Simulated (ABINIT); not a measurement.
Crystal: AlAs.

```
CELL_PARAMETERS angstrom
0.00000 2.83040 2.83040
2.83040 0.00000 2.83040
2.83040 2.83040 0.00000
ATOMIC_POSITIONS crystal
As 0.75000 0.75000 0.75000
Al 0.00000 0.00000 0.00000
```

Base run:

| Property | Result |
| --- | --- |
| Program | ABINIT 10.8.3 (patched build) |
| Functional | BP86 |
| Potentials or basis | JTH PAW PBE v2.0 |
| Cutoff | 544 eV |
| k mesh | 8 × 8 × 8 |
| Occupations | fermi-dirac, width 0.05 eV |
| Spin | no spin polarisation |

Its results: band gap on the k mesh 1.52 eV, indirect (least direct gap 2.04 eV); pressure 2.8 GPa.

Task: The run is repeated on the same cell with these changes: functional from BP86 to OLYP. What comes out?

Result: Band gap on the k mesh 1.74 eV, indirect (least direct gap 2.34 eV); pressure 3.0 GPa.

Caveats: the PAW data sets were made with another functional, which shifts forces and pressure a little.

Wall-clock times with 2 atoms in the input: BP86 band structure, 42 s on one thread of AMD EPYC 9R45 (Zen 5); OLYP band structure, 76 s on one thread of Arm Neoverse V1. The times give a sense of scale, and aren't a controlled comparison. The hosts were shared with other jobs.
